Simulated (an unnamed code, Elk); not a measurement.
**What spin–orbit coupling does to the bands of ScAg**

```xyz
2
Lattice="3.4120 0.0000 0.0000 0.0000 3.4120 0.0000 0.0000 0.0000 3.4120" Properties=species:S:1:pos:R:3 pbc="T T T"
Sc    1.7060    1.7060    1.7060
Ag    0.0000    0.0000    0.0000
```

Atom numbers follow the list: Sc1, Ag2.

Conventional cell: a = 3.412 Å, b = 3.412 Å, c = 3.412 Å, α = 90.00°, β = 90.00°, γ = 90.00°. Around Sc (atom 1) lie 8 Ag at 2.95 Å. Around Ag (atom 2) lie 8 Sc at 2.95 Å.

The cell is COD entry 1509537, as deposited and not checked against the literature; nothing was relaxed.

Methods: DFT, PBE, all-electron APW+lo, Dirac cores, scalar-relativistic bands (Elk 11.2.3 with local patches); DFT, PBE, all-electron APW+lo, Dirac cores, scalar-relativistic bands with second-variational spin-orbit coupling (Elk 11.2.3 with local patches).

Numerical set-up: a Γ-centred 10×10×10 k mesh, Fermi–Dirac smearing of 0.0544 eV, R·Kmax = 8 on the mean sphere radius, lmax = 10, no spin polarisation; the unnamed code's LAPW agrees with Elk's plain run of this crystal in finding no gap (where the two part, Elk's levels and gaps are left out).

Levels between -4 and 3 eV, each run counted from its own valence-band top where it has a gap, else its Fermi level. Scalar levels are listed once for both spins; with the coupling every spinor state is counted. Levels near the edges of the range can cross them.

**Question.** At Γ (0.000, 0.000, 0.000) the scalar-relativistic levels are 0.53 (×2), 2.66 (×3). What are they with spin–orbit coupling?

**Answer.** 0.53 (×4), 2.65 (×4), 2.69 (×2).

**Question.** At X (0.000, 0.500, 0.000) the scalar-relativistic levels are -3.22, -2.45, 0.07, 1.10 (×2), 2.42. What are they with spin–orbit coupling?

**Answer.** -3.22 (×2), -2.44 (×2), 0.07 (×2), 1.08 (×2), 1.13 (×2), 2.42 (×2).

**Question.** At M (0.500, 0.500, 0.000) the scalar-relativistic levels are -1.79, 0.00 (×2), 0.88, 2.28 (×2). What are they with spin–orbit coupling?

**Answer.** -1.79 (×2), -0.07 (×2), 0.07 (×2), 0.88 (×2), 2.27 (×2), 2.29 (×2).

Wall times with 2 atoms in the input: unnamed code, 29 s on one thread (processor not recorded). Time covers all that its run computed. Some hosts were shared, and the unnamed code was a development build.
